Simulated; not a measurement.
MnSe:

```xyz
2
Lattice="0.0000 2.7343 2.7343 2.7343 0.0000 2.7343 2.7343 2.7343 0.0000" Properties=species:S:1:pos:R:3 pbc="T T T"
Se    2.7343    2.7343    2.7343
Mn    0.0000    0.0000    0.0000
```

The cell is a database's computed one.

Base run:

- Program: an electronic-structure code
- Functional: r2SCAN
- Potentials or basis: built-in PAW
- Cutoff: 500 eV (not typed: the program's choice for these potentials)
- k mesh: 8 × 8 × 8
- Occupations: fermi-dirac, width 0.05 eV
- Spin: collinear spin, ferromagnetic start
- Starting moments: [0.0, 4.0] μB

Its results: band gap on the k mesh none (metal or under the smearing width); pressure 0.0 GPa; net moment 4.99 μB per cell; site moments Se +0.14; Mn +4.53 μB.

The run is repeated on the same cell with these changes: functional from r2SCAN to LDA; cutoff from 500 eV (not typed: the program's choice for these potentials) to 420 eV (not typed: the program's choice for these potentials). What comes out?

Band gap on the k mesh none (metal or under the smearing width); pressure -9.2 GPa; net moment 4.66 μB per cell; site moments Se +0.12; Mn +4.20 μB.

Caveats: a cell with one magnetic atom can't hold antiferromagnetic order, which such compounds often take; semilocal functionals often make such compounds metallic where correlation or magnetic order opens a gap, which also shifts bond lengths; the PAW data sets come from PBE, with cores solved anew for the run's functional, which leaves a small shift of forces and pressure; the magnetic or orbital state may not be the lowest (some runs).

Wall-clock times with 2 atoms in the input: LDA band structure, 5.4 s; r2SCAN band structure, 11 s. They ran on 2 threads of Arm Neoverse V2. Launch command: `dft run input.yaml --threads 2 --pin off --max-ram 5632MiB --backend cpu --events-out ev --progress --plain --runs-dir out`. Each time covers all that its run computed. The hosts were shared with other jobs. The program was a development build.
